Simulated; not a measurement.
Al on a N site in AlGaN₂

Computed with DFT PBE, scalar-relativistic, plane waves, PAW. Settings: 420 eV cutoff, 3×3×3 k-mesh, Gaussian smearing of 0.01 eV, collinear spin in charge -1 alone.

Host crystal, relaxed:

```xyz
4
Lattice="3.1722 0.0000 0.0000 -1.5861 2.7472 0.0000 0.0000 0.0000 5.1428" Properties=species:S:1:pos:R:3 pbc="T T T"
Al    0.0000    0.0000    5.1392
Ga    1.5861    0.9157    2.5574
N     1.5861    0.9157    0.5743
N     0.0000    0.0000    3.2305
```

Supercell of 36 atoms, rows in host cell vectors: 1 2 -1; 1 -1 -1; -2 -1 -1. Atoms relax at the host's cell, keeping the symmetry that the supercell leaves at the site. The cell is small, so energies carry finite-size errors of tenths of an eV. The host's Kohn–Sham gap is 2.69 eV.

Defect: Al on a N site, charge 0.

Command:

```bash
dft run input.yaml --threads 4 --pin off --max-ram 8192MiB --backend cpu --events-out ev --progress --plain --runs-dir out
```

The input:

```yaml
crystal:
  lattice:
    - [1.0e-10, 5.4944476069, -5.1427755738]
    - [4.7583312073, -2.7472238035, -5.1427755738]
    - [-4.7583312073, -2.7472238034, -5.1427755738]
  atoms:
    - { symbol: Al, position: [0.0002348709, 0.0002348709, 0.0002348709] }
    - { symbol: Al, position: [0.3335682043, 0.6669015376, 0.0002348709] }
    - { symbol: Al, position: [0.0002348709, 0.3335682043, 0.6669015376] }
    - { symbol: Al, position: [0.6669015376, 0.3335682043, 0.0002348709] }
    - { symbol: Al, position: [0.3335682043, 0.0002348709, 0.6669015376] }
    - { symbol: Al, position: [0.0002348709, 0.6669015376, 0.3335682043] }
    - { symbol: Al, position: [0.6669015376, 0.6669015376, 0.6669015376] }
    - { symbol: Al, position: [0.3335682043, 0.3335682043, 0.3335682043] }
    - { symbol: Al, position: [0.6669015376, 0.0002348709, 0.3335682043] }
    - { symbol: Ga, position: [0.9453540963, 0.2786874296, 0.2786874296] }
    - { symbol: Ga, position: [0.2786874296, 0.9453540963, 0.2786874296] }
    - { symbol: Ga, position: [0.9453540963, 0.612020763, 0.9453540963] }
    - { symbol: Ga, position: [0.612020763, 0.612020763, 0.2786874296] }
    - { symbol: Ga, position: [0.2786874296, 0.2786874296, 0.9453540963] }
    - { symbol: Ga, position: [0.9453540963, 0.9453540963, 0.612020763] }
    - { symbol: Ga, position: [0.612020763, 0.9453540963, 0.9453540963] }
    - { symbol: Ga, position: [0.2786874296, 0.612020763, 0.612020763] }
    - { symbol: Ga, position: [0.612020763, 0.2786874296, 0.612020763] }
    - { symbol: Al, position: [0.0738899677, 0.407223301, 0.407223301] }
    - { symbol: "N", position: [0.407223301, 0.0738899677, 0.407223301] }
    - { symbol: "N", position: [0.0738899677, 0.7405566343, 0.0738899677] }
    - { symbol: "N", position: [0.7405566343, 0.7405566343, 0.407223301] }
    - { symbol: "N", position: [0.407223301, 0.407223301, 0.0738899677] }
    - { symbol: "N", position: [0.0738899677, 0.0738899677, 0.7405566343] }
    - { symbol: "N", position: [0.7405566343, 0.0738899677, 0.0738899677] }
    - { symbol: "N", position: [0.407223301, 0.7405566343, 0.7405566343] }
    - { symbol: "N", position: [0.7405566343, 0.407223301, 0.7405566343] }
    - { symbol: "N", position: [0.123943284, 0.123943284, 0.123943284] }
    - { symbol: "N", position: [0.4572766173, 0.7906099507, 0.123943284] }
    - { symbol: "N", position: [0.123943284, 0.4572766173, 0.7906099507] }
    - { symbol: "N", position: [0.7906099507, 0.4572766173, 0.123943284] }
    - { symbol: "N", position: [0.4572766173, 0.123943284, 0.7906099507] }
    - { symbol: "N", position: [0.123943284, 0.7906099507, 0.4572766173] }
    - { symbol: "N", position: [0.7906099507, 0.7906099507, 0.7906099507] }
    - { symbol: "N", position: [0.4572766173, 0.4572766173, 0.4572766173] }
    - { symbol: "N", position: [0.7906099507, 0.123943284, 0.4572766173] }
  host:
    lattice:
      - [3.1722208049, 0.0, 0.0]
      - [-1.5861104024, 2.7472238034, 0.0]
      - [0.0, 0.0, 5.1427755738]
    atoms:
      - { symbol: Al, position: [0.0, 0.0, 0.9992953872] }
      - { symbol: Ga, position: [0.6666666667, 0.3333333333, 0.4972710445] }
      - { symbol: "N", position: [0.6666666667, 0.3333333333, 0.1116634303] }
      - { symbol: "N", position: [0.0, 0.0, 0.628170148] }
basis:
  ecutwfc: 420
  xc_grid: 2
kpoints:
  mp_grid: { grid: [3, 3, 3], shift: [0.0, 0.0, 0.0] }
hamiltonian:
  xc: pbe
scf:
  occupations: { method: gaussian, width: 0.01 }
output:
  forces: true
  stress: false
  eigenvalues: true
  charged_corrections:
    defect_position: [0.07388997, 0.4072233, 0.4072233]
    epsilon: [[9.3114, 0.0, 0.0], [0.0, 9.3114, 0.0], [0.0, 0.0, 10.5144]]
  write_density: true
  write_potential: true
  elf: true
  volumetric_format: npy
relax:
  adjacent_minimum: "off"
  f_tol: 0.025
  max_steps: 45
```

From the output:

```
Warning: RAYON_NUM_THREADS=4 ignored (pool sized by the plan → 4); use --threads N
Crystal: 36 atoms, lattice volume = 403.364 Å³
Basis set: ecut = 420 eV, 7913 PW (Γ), exchange–correlation on 108×108×108 points (8 copies of the dense FFT grid, shifted against one another)
Bands: 152, of which v1, the nominal top of the filled ones, is band 116 counted from 1 (115 counted from 0)
Symmetry: 6 space group operations
Space group: R3m (ITA 160), of the structure as read, at distance tolerance 7.4e-5 Å
k-points: 6 of 27 (time reversal used)
relax step   1: F+E_penalty+E_count = -45965.99735378 eV  Δ(F+E_penalty+E_count) = +0.000e0 eV  max|allowed force component| = 9.907e0 eV/Å  Δτ_max = 0.0000 Å
relax step   2: F+E_penalty+E_count = -45971.08137812 eV  Δ(F+E_penalty+E_count) = -5.084e0 eV  max|allowed force component| = 3.482e0 eV/Å  Δτ_max = 0.1991 Å
relax step   3: F+E_penalty+E_count = -45972.23334534 eV  Δ(F+E_penalty+E_count) = -1.152e0 eV  max|allowed force component| = 8.324e-1 eV/Å  Δτ_max = 0.2000 Å
relax step   4: F+E_penalty+E_count = -45972.53722372 eV  Δ(F+E_penalty+E_count) = -3.039e-1 eV  max|allowed force component| = 3.097e-1 eV/Å  Δτ_max = 0.0615 Å
relax step   5: F+E_penalty+E_count = -45972.55860787 eV  Δ(F+E_penalty+E_count) = -2.138e-2 eV  max|allowed force component| = 1.203e-1 eV/Å  Δτ_max = 0.0547 Å
relax step   6: F+E_penalty+E_count = -45972.56435517 eV  Δ(F+E_penalty+E_count) = -5.747e-3 eV  max|allowed force component| = 9.710e-2 eV/Å  Δτ_max = 0.0133 Å
relax step   7: F+E_penalty+E_count = -45972.56574908 eV  Δ(F+E_penalty+E_count) = -1.394e-3 eV  max|allowed force component| = 1.361e-2 eV/Å  Δτ_max = 0.0134 Å
relax step   8: F+E_penalty+E_count = -45972.56574909 eV  Δ(F+E_penalty+E_count) = -6.861e-9 eV  max|allowed force component| = 1.362e-2 eV/Å  Δτ_max = 0.0000 Å
SCF converged after 6 iterations
Free energy (F): -45972.565749 eV
E sigma→0 (E₀):  -45972.564865 eV
Fermi energy:    10.497948 eV
```

The relaxation gained 6.57 eV in 8 steps. The run took 2.6 min on 4 threads of Arm Neoverse V1, on a shared host, peak memory 1.5 GiB.